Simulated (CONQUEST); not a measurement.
CaCl2 (Hydrophilite):

```
Ca Cl
1.0
     4.20000    0.00000    0.00000
     0.00000    6.24000    0.00000
     0.00000    0.00000    6.43000
Ca Cl
2 4
Direct
  0.50000 0.50000 0.50000
  0.00000 0.00000 0.00000
  0.50000 0.22500 0.82500
  0.50000 0.77500 0.17500
  0.00000 0.72500 0.67500
  0.00000 0.27500 0.32500
```

```yaml
Program: CONQUEST 1.3
Task: single point
Functional: PBE
Potentials_or_basis: PseudoDojo NC PBE, DZP, grid cutoff 120 Ha
k_mesh: 6 × 5 × 4
Occupations: fermi-dirac, width 0.05 eV
Spin: no spin polarisation
```

On this cell: pressure 0.9 GPa; largest force 0.204 eV/Å; band gap on the k mesh 5.20 eV, direct.

The same run follows on a disturbed copy (atoms moved at random, drawn with an rms of 0.05 Å):

```
Ca Cl
1.0
     4.20000    0.00000    0.00000
     0.00000    6.24000    0.00000
     0.00000    0.00000    6.43000
Ca Cl
2 4
Direct
  0.50272 0.48963 0.50072
  0.99132 0.00363 0.00613
  0.49960 0.22499 0.81774
  0.49852 0.77033 0.17448
  0.00439 0.73272 0.67331
  0.00951 0.27552 0.33115
```

Problem. What changes?

Solution. The energy moves by +8.2 meV/atom; pressure 0.9 GPa; largest force 0.595 eV/Å; band gap on the k mesh 5.10 eV, direct.

Forces on the atoms (eV/Å):
```
Ca   0.098  0.587  0.014
Ca   0.109 -0.208 -0.178
Cl  -0.046 -0.316  0.487
Cl  -0.038  0.185 -0.164
Cl  -0.021 -0.221 -0.170
Cl  -0.103 -0.023  0.010
```

Stress tensor (GPa, compression positive):
```
 0.44  0.08  0.08
 0.08  0.90 -0.19
 0.08 -0.19  1.46
```

Caveats: an odd mesh through Γ misses points on the zone boundary, where band edges often lie; the basis of atomic orbitals isn't converged, which shifts pressures, moduli and gaps.

Of two timed runs behind this (PBE single point), the shorter needed 51 s of wall time and the longer 53 s, on one thread of Intel Xeon Platinum 8488C (Sapphire Rapids). Launch command: `OMP_NUM_THREADS=1 Conquest`. The hosts were shared with other jobs, which can slow a run.
